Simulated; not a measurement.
Clean, relaxed (100) surface of TaC, space group Fm-3m (No. 225) (top face towards +c; atoms held fixed, by place in the list: 1, 2, 3, 4):

```xyz
8
Lattice="3.1393 0.0000 0.0000 0.0000 3.1393 0.0000 0.0000 0.0000 23.6595" Properties=species:S:1:pos:R:3 pbc="T T T"
Ta    1.5697    1.5697    8.5000
C     0.0000    0.0000    8.5000
Ta    0.0000    0.0000   10.7198
C     1.5697    1.5697   10.7198
Ta    1.5697    1.5697   12.8726
C     0.0000    0.0000   12.9576
Ta    0.0000    0.0000   15.0115
C     1.5697    1.5697   15.1892
```

Computed with DFT PBEsol, scalar-relativistic, plane waves, PAW. Cutoff 420 eV; k points 9×9×1 on the computed 8-atom cell (Γ-centred); Gaussian smearing, width 0.10 eV; no spin polarisation. The cell repeats along c with a dipole correction in the vacuum.

F (atom) is adsorbed on the top face, one adsorbate per 9.9 Å², and relaxed from 3 starting sites (fractions of a and b). E_ads counts from the clean slab and the free adsorbate (spin-polarised where it has unpaired electrons); negative means bound. Heights count from the highest slab atom after relaxation. Δφ is the top face's. Δp counts per cell along +c. Bonded neighbours lie within 1.25 times the sum of covalent radii (1.35 for H) and, on that scale, within 12 % of the closest. With the adsorbate the cell is lengthened along c to keep the vacuum.

```
                         start ends at E_ads (eV) height (Å) shortest contact  Δφ (eV)  Δp (e·Å)
       top (C) at (0.50, 0.50) (0.50, 0.50), 1 bonded neighbour (C)       -2.81        1.48        F–C 1.48 Å    +2.50    -0.135
hollow (Ta-Ta) at (0.00, 0.50) (0.00, 0.50), 2 bonded neighbours (Ta)       -4.27        1.58       F–Ta 2.23 Å    +2.90    -0.149
 bridge (C-Ta) at (0.25, 0.75) (0.00, 0.00), 1 bonded neighbour (Ta)       -5.29        1.85       F–Ta 1.85 Å    +3.42    -0.180
```

Among the sites tried, the lowest end comes from the bridge (C-Ta) at (0.25, 0.75) start; other sites may lie lower.

Each end is the local minimum or symmetric point that its start leads to. The slab is only 6.7 Å thick, so the energies aren't converged with thickness.

For at least one of the starts the bottom face's work function also shifts by over 0.1 eV: the slab is too thin to screen the adsorbate, so the work functions aren't converged with thickness.

Spin polarisation was left out, and a magnetic state may lie lower.

Wall time of the runs, where recorded: PBEsol cell relaxation (2 atoms), 18 s on 2 threads; PBEsol relaxation (4 runs, 8 to 9 atoms), 83 s to 3 min each on 1 to 2 threads; PBEsol single point, 2.4 min on 4 threads. They ran on various AMD EPYC and Arm Neoverse processors (where recorded). Launch command of the longest: `dft run input.yaml --threads 2 --pin off --max-ram 5120MiB --backend cpu --events-out ev --progress --plain --runs-dir out`. Each time covers all that its run computed. Some hosts were shared, so the times are rough. The program was a development build.
